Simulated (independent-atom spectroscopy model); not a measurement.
## Data sheet for LiBeSb from an independent-atom model

Density 4.541 g/cm³ (from a cell in the Crystallography Open Database); formula mass 138 g/mol; mass fractions Li 5.0 %, Be 6.5 %, Sb 88.4 %.

**Photoelectron survey.** Peak areas are calculated for a homogeneous solid (computed cross sections, dipole angular factors, TPP-2M paths, tabulated binding energies of the elements, no chemical shifts). The TPP-2M gap parameter is set to 0, which shortens the paths if the solid is an insulator. Listed are full shells bound by more than 14 eV, with kinetic energy above 150 eV and area above 1 % of the strongest (a doublet is listed only if both partners pass the cuts on binding and kinetic energy, and then whole if its stronger partner passes 1 %); Auger lines and the 2s levels of N, O and F are left out, and shallow levels are bands in real solids.

Conditions: photon energy 1253.6 eV, 45° between source and analyser.

```
binding energy (eV)  assignment  relative intensity
               32.1    Sb 4d5/2                16.1
               33.3    Sb 4d3/2                11.1
               95.6       Sb 4p                19.9
              111.5       Be 1s                 1.6
              153.2       Sb 4s                 5.3
              528.2    Sb 3d5/2               100.0
              537.5    Sb 3d3/2                68.3
              766.4    Sb 3p3/2                36.3
              812.7    Sb 3p1/2                16.0
              940.0       Sb 3s                 8.3
```

**X-ray fluorescence.** Calculated with the Sherman equation for a thick sample under monochromatic light: primary fluorescence only, ideal detector. Only a fixed set of main lines is modelled (Kα, Kβ; from Sc Lℓ, Lη, Lα, Lβ1-4,6,15, Lγ1-3; from Gd Mα and Mβ, which are rough), and Siegbahn partners within 80 eV are merged at their weighted mean. Lines under 1 keV or 0.3 % are left out.

Conditions: 17.479 keV photons, incidence 90°, take-off 30° from the surface.

| energy (keV) | assignment | relative intensity | depth (μm) |
| --- | --- | --- | --- |
| 3.188 | Sb Lℓ | 2.8 | 2.2 |
| 3.437 | Sb Lη | 1.3 | 2.6 |
| 3.604 | Sb Lα1,2 | 100.0 | 2.9 |
| 3.844 | Sb Lβ1 | 60.9 | 3.4 |
| 3.915 | Sb Lβ3,4 | 46.2 | 3.5 |
| 3.980 | Sb Lβ6 | 0.98 | 3.7 |
| 4.101 | Sb Lβ2,15 | 17.2 | 4.0 |
| 4.349 | Sb Lγ1 | 3.6 | 1.5 |
| 4.600 | Sb Lγ2,3 | 3.5 | 1.3 |

The depth is the 1/e sampling depth of each line in this geometry.

**Electron mean free paths.** Computed with TPP-2M (inelastic) and free-atom Dirac partial waves (elastic, transport); the effective attenuation length for overlayers is L = λ(1 − 0.738 ω) with albedo ω = λ/(λ + λ_tr). The TPP-2M gap parameter is set to 0, which shortens the paths if the solid is an insulator. Both formulas are extrapolated above 2 keV.

TPP-2M valence count per formula unit: 8; free-electron plasmon energy 14.8 eV.

```tsv
energy (eV)	inelastic λ (nm)	elastic (nm)	transport (nm)	albedo	attenuation length (nm)
300	0.980	0.727	2.74	0.264	0.789
700	1.78	1.18	5.68	0.238	1.46
1000	2.33	1.46	8.38	0.217	1.95
1950	3.93	2.16	19.0	0.171	3.43
3000	5.57	2.80	33.9	0.141	4.99
5100	8.64	3.88	71.9	0.107	7.96
8000	12.6	5.20	141	0.082	11.9
10000	15.3	6.00	196	0.072	14.4
```

**Core-loss edges.** Calculated core-loss signals from Born partial cross sections, each subshell integrated from its own tabulated edge; fine structure, white lines and giant resonances are missing. Listed are K, p, d and f edges from 35 to 3200 eV; where a pair is split by more than 0.35 of the window only the lower edge is given, and overlap of windows is ignored.

Conditions: 300 keV beam, collection semi-angle 10 mrad, window 100 eV.

```
edge (eV)  assignment  relative intensity  cross section (b)
       55        Li K               100.0              57800
       96     Sb N2,3                27.1              15700
      112        Be K                38.8              22400
      528     Sb M4,5                15.7               9080
      766       Sb M3                0.99                573
```
